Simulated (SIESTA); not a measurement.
The system is AlPt.

```
CELL_PARAMETERS angstrom
3.09155 0.00000 0.00000
0.00000 3.09155 0.00000
0.00000 0.00000 3.09155
ATOMIC_POSITIONS crystal
Pt 0.50000 0.50000 0.50000
Al 0.00000 0.00000 0.00000
```

Measurements of this composition are mostly on another form, of space group No. 198.

Base run:

```yaml
Program: SIESTA 5.4.2
Functional: PBE
Potentials_or_basis: PseudoDojo 0.4 standard (PBE files)
Basis: DZP (energy shift 0.003 Ry; two zetas on semicore shells)
Grid_cutoff: 800 Ry
Energy_shift: 0.003 Ry
k_mesh: 9 × 9 × 9
Occupations: fermi-dirac, width 0.05 eV
Spin: no spin polarisation
```

Its results: band gap on the k mesh none (metal or under the smearing width); pressure -0.3 GPa.

Problem. The run is repeated on the same cell with these changes: functional from PBE to PBEsol; potentials or basis from PseudoDojo 0.4 standard (PBE files) to PseudoDojo 0.4 standard (PBEsol files). What comes out?

Solution. Band gap on the k mesh none (metal or under the smearing width); pressure -5.8 GPa.

Caveats: short orbitals over semicore shells can move pressures by several GPa; the basis of atomic orbitals isn't converged, which shifts pressures, moduli and gaps.

Wall time of the runs with 2 atoms in the input: PBEsol single point, 64 s on one thread of AMD EPYC 9R45 (Zen 5); PBE single point, 3 min on one thread of AMD EPYC 7R43 (Zen 3). Launch command of the longer: `siesta AlPt.fdf > AlPt.out 2>&1`. Each time covers all that its run computed. The hosts were shared, so the times are rough.
